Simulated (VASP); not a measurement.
# Mg: how does this run end? (RPA pressure from two volumes)

Mg, Im-3m (no. 229), 1 atom in the cell. PBE, RPA total energies; PAW potentials Mg_GW (PBE set).

INCAR.step1:
```
SYSTEM = Mg
ALGO = Normal
EDIFF = 1E-8
ENCUT = 200
GGA = PE
ISMEAR = 0
KPAR = 8
LASPH = .True.
LCHARG = .False.
LREAL = .False.
LWAVE = .True.
PREC = Accurate
SIGMA = 0.1
```

INCAR.step2:
```
SYSTEM = Mg
AEXX = 1.0
AGGAC = 0.0
ALDAC = 0.0
ALGO = Eigenval
EDIFF = 1E-8
ENCUT = 200
GGA = PE
ISMEAR = 0
KPAR = 8
LASPH = .True.
LCHARG = .False.
LHFCALC = .True.
LREAL = .False.
LWAVE = .False.
NELM = 1
PREC = Accurate
PRECFOCK = Fast
SIGMA = 0.1
```

INCAR.step3:
```
SYSTEM = Mg
ALGO = ACFDT
EDIFF = 1E-8
ENCUT = 200
GGA = PE
ISMEAR = 0
LASPH = .True.
LCHARG = .False.
LOPTICS = .True.
LREAL = .False.
LWAVE = .False.
NOMEGA = 16
PREC = Accurate
PRECFOCK = Fast
SIGMA = 0.1
```

KPOINTS:
```
Automatic mesh
0
Gamma
  8 8 8
  0 0 0
```

POSCAR.step1:
```
Mg
1.0
   -1.7548565603      1.7548565603      1.7548565603
    1.7548565603     -1.7548565603      1.7548565603
    1.7548565603      1.7548565603     -1.7548565603
Mg
1
Direct
    0.0000000000      0.0000000000      0.0000000000
```

POSCAR.step4:
```
Mg
1.0
   -1.7903177620      1.7903177620      1.7903177620
    1.7903177620     -1.7903177620      1.7903177620
    1.7903177620      1.7903177620     -1.7903177620
Mg
1
Direct
    0.0000000000      0.0000000000      0.0000000000
```

Commands (each step's output is kept before the next begins):
```
cat potpaw_PBE.64/Mg_GW/POTCAR > POTCAR
cp INCAR.step1 INCAR
cp POSCAR.step1 POSCAR
mpirun -np 8 vasp_std > vasp.out
cp INCAR.step2 INCAR
mpirun -np 8 vasp_std > vasp.out
rm WAVECAR CHG
cp INCAR.step3 INCAR
mpirun -np 8 vasp_std > vasp.out
rm WAVECAR CHG
cp INCAR.step1 INCAR
cp POSCAR.step4 POSCAR
mpirun -np 8 vasp_std > vasp.out
cp INCAR.step2 INCAR
mpirun -np 8 vasp_std > vasp.out
rm WAVECAR CHG
cp INCAR.step3 INCAR
mpirun -np 8 vasp_std > vasp.out
```

## Answer

The run ends normally, but its results are wrong: RPA pressure 2.14 in place of 1.34 GPa.

Cause: the k.p long-wave term, which fails for metals, switched on.

Changes that mend it:
```
(steps 3 and 6)
- LOPTICS = True
+ ESF_SPLINES = True
```

The working inputs serve as the yardstick here. Their own meshes and cutoffs needn't be converged.

Run times: 3 timed runs behind this took 48 s to 19 min of wall time each, on 8 MPI ranks of Intel Xeon 6975P-C (Granite Rapids). Among them: PBE relaxation, 19 min. The hosts were shared with other jobs.
